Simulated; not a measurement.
**Band structure of YSnAu**

```
Y Sn Au
1.0
     4.63550    0.00000    0.00000
    -2.31775    4.01446    0.00000
     0.00000    0.00000    7.37260
Y Sn Au
2 2 2
Cartesian
  0.0000 0.0000 1.8417
  0.0000 0.0000 5.5280
  2.3177 1.3382 3.4835
  0.0000 2.6763 7.1698
  2.3177 1.3382 0.5161
  0.0000 2.6763 4.2024
```

Atom numbers follow the list: Y1, Y2, Sn3, Sn4, Au5, Au6.

The cell is COD entry 1510305, as deposited and not checked against the literature; nothing was relaxed.

No spin–orbit coupling, which matters for the heavy atoms here.

Theory: DFT, PBE, all-electron LAPW, scalar-relativistic.

The runs use a Γ-centred 9×9×5 k mesh, Fermi–Dirac smearing of 0.03 eV, basis error target 1 meV/atom, no spin polarisation.

Points in fractions of the reciprocal vectors of this cell: Γ (0, 0, 0), M (0.5, 0, 0), K (0.333, 0.333, 0), A (0, 0, 0.5), L (0.5, 0, 0.5), H (0.333, 0.333, 0.5). The path joins them by straight lines in the order Γ–M–K–Γ–A–L–H–A–L; legs that retrace an earlier one aren't tabulated. Energies are in eV from the Fermi level.

**Question.** List the levels at L between -14 and 6.5 eV.

**Answer.** -8.50 (×2), -6.13 (×2), -5.49 (×2), -5.37 (×2), -5.07 (×2), -4.90 (×2), -4.71 (×2), -1.86 (×2), -1.37 (×2), 0.78 (×2), 1.99 (×2), 2.19 (×2), 2.35 (×2), 3.63 (×2), 4.70 (×2).

**Question.** List the levels at A between -14 and 6.5 eV.

**Answer.** -9.53 (×2), -5.86 (×4), -5.66 (×2), -5.19 (×4), -2.03 (×2), -0.57 (×4), 0.69 (×2), 1.23 (×4), 2.65 (×2), 4.43 (×4), 5.81 (×2).

**Question.** List the levels at K between -14 and 6.5 eV.

**Answer.** -8.42 (×2), -5.75 (×2), -5.68, -5.43, -5.30 (×2), -5.19 (×2), -5.06 (×2), -4.25 (×2), -3.97, -1.87 (×2), -1.63, 0.90, 1.28 (×2), 2.07 (×2), 2.32, 3.34 (×2), 3.53 (×2), 5.12.

**Question.** What is the band gap?

**Answer.** none: bands cross the Fermi level, a metal.

The run behind this (6 atoms in its input) took 6.2 min of wall time on 2 threads (processor not recorded). Launch command: `dft run input.yaml --threads 2 --pin off --max-ram 6144MiB --backend cpu --events-out ev --progress --plain --runs-dir out`. The program was a development build.
